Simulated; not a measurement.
¹⁷O NMR of the central transition in MgTeH₁₂O₉

Cell: a computed structure from the Materials Project (it need not be an observed phase), atoms as given.

Space group R3:H (No. 146); a = 9.0475, c = 9.0344 Å, γ = 120.00°.

```
site  Wyckoff  site symmetry       x       y       z
  Mg       3a             3.  0.0000  0.0000  0.9935
  Te       3a             3.  0.0000  0.0000  0.4617
  H3       9b              1  0.6432  0.7161  0.5425
  H6       9b              1  0.1851  0.0220  0.7420
  H9       9b              1  0.3735  0.2363  0.4991
 H12       9b              1  0.4767  0.4430  0.4858
 O15       9b              1  0.5180  0.6581  0.5169
 O18       9b              1  0.4788  0.3379  0.4583
 O21       9b              1  0.2052  0.0585  0.5643
```

One atom of each set is listed; the run and its k-mesh use a cell of 23 atoms with edges of 6.03, 6.03, 6.03 Å.

Level of theory: DFT, r2SCAN, plane waves and PAW, scalar-relativistic, 500 eV cutoff, Γ-centred 4×4×4 k-points, Fermi–Dirac smearing 0.02 eV.

¹⁷O has I = 5/2 and Q = -25.58 mb (Pyykkö 2018); at 7.05 T its Larmor frequency is ν₀ = 40.7 MHz. Only the quadrupole interaction is simulated: positions count from each site's isotropic chemical shift, and J coupling is left out, as are shift anisotropy and dipolar coupling, which fast spinning averages.

Question: What does the ¹⁷O spectrum (fast magic-angle spinning) show for each site?

Answer: 

```json
{"site": "O15", "first shell": "2 H at 1.01–1.02 Å, 1 Mg at 2.15 Å; also 1 H at 1.81 Å", "C_Q (MHz)": "7.06", "η": "0.77", "P_Q (MHz)": "7.73", "δ_QIS (ppm)": "-216", "breadth (kHz)": "20.1"}
{"site": "O18", "first shell": "2 H at 0.99–1.01 Å, 1 Mg at 2.09 Å", "C_Q (MHz)": "8.52", "η": "0.73", "P_Q (MHz)": "9.24", "δ_QIS (ppm)": "-309", "breadth (kHz)": "28.8"}
{"site": "O21", "first shell": "1 Te at 1.90 Å; also 3 H at 1.63–1.67 Å", "C_Q (MHz)": "-6.54", "η": "0.09", "P_Q (MHz)": "6.55", "δ_QIS (ppm)": "-155", "breadth (kHz)": "13.9"}
```

δ_QIS = −(ν_Q²/30ν₀²)[I(I+1) − 3/4](1 + η²/3) × 10⁶ ppm with ν_Q = 3|C_Q|/[2I(2I−1)]; it falls as 1/B₀² in ppm, and the breadth as 1/B₀ in kHz.

The broadest static pattern spans 93 kHz. The table holds for spinning faster than that; slower spinning leaves sidebands.

At O18 V_zz stands upright on the plane through its three neighbours (within 1°). At O21 V_zz points along its bond to Te (within 3°).

The largest force is 0.9 eV/Å, so the atoms aren't at the calculated equilibrium and relaxing them would move these values. Without spin–orbit coupling the gradients at and beside Te can be off by some per cent, at some sites by more.

Time and hardware: the run behind this (23 atoms in its input) took 66 s on one thread of Arm Neoverse V2. Launch command: `dft run input.yaml --threads 1 --pin off --max-ram 2560MiB --backend cpu --events-out ev --progress --plain --runs-dir out`. The host was shared, so the time is rough. The program was a development build.
